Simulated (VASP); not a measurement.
Crystal: SbAs.

```xyz
2
Lattice="2.0128 1.1621 3.6123 -2.0128 1.1621 3.6123 0.0000 -2.3241 3.6123" Properties=species:S:1:pos:R:3 pbc="T T T"
Sb    0.0000    0.0000    5.4185
As    0.0000    0.0000    0.0000
```

Measurements of this composition are mostly on another form, of space group No. 160.

```yaml
Program: VASP 6.6.1
Task: relaxation of cell and atoms
Functional: PBE
Potentials_or_basis: VASP PAW PBE potentials, release 64 (Sb, As)
Cutoff: 520 eV
k_mesh: 8 × 8 × 8
Occupations: gaussian, width 0.1 eV
Spin: no spin polarisation
```

At the start: pressure -1.3 GPa; volume 25.35 Å³/atom.

Question: How do energy, volume and symmetry change on relaxing?

Answer: Over 8 steps the energy falls by 19.0 meV/atom and the volume is 24.97 Å³/atom (-1.5 %); space group Fm-3m (No. 225, to 0.05 Å).

Step by step:
| step | energy change (eV) | largest force (eV/Å) | pressure (GPa) | volume (Å³) |
| --- | --- | --- | --- | --- |
| 1 | 0.0000 | 0.0000 | -1.27 | 50.69 |
| 2 | -0.0208 | 0.0000 | 0.89 | 49.22 |
| 3 | -0.0216 | 0.0000 | 1.40 | 48.91 |
| 4 | -0.0360 | 0.0000 | 0.44 | 49.63 |
| 5 | -0.0379 | 0.0000 | 0.02 | 49.96 |
| 6 | -0.0380 | 0.0000 | -0.09 | 50.04 |
| 7 | -0.0380 | 0.0000 | -0.12 | 50.06 |
| 8 | -0.0381 | 0.0000 | 0.04 | 49.95 |

Final structure:
```
CELL_PARAMETERS angstrom
2.06575 1.19266 3.37874
-2.06575 1.19266 3.37874
0.00000 -2.38532 3.37874
ATOMIC_POSITIONS crystal
Sb 0.50000 0.50000 0.50000
As 0.00000 0.00000 0.00000
```

The PBE cell relaxation behind this (2 atoms in its input) took 58 s (wall time) on one MPI rank of AMD EPYC 9R14 (Zen 4). Command: `mpirun -np 1 vasp_std > vasp.out`. The host was shared with other jobs, which can slow a run.
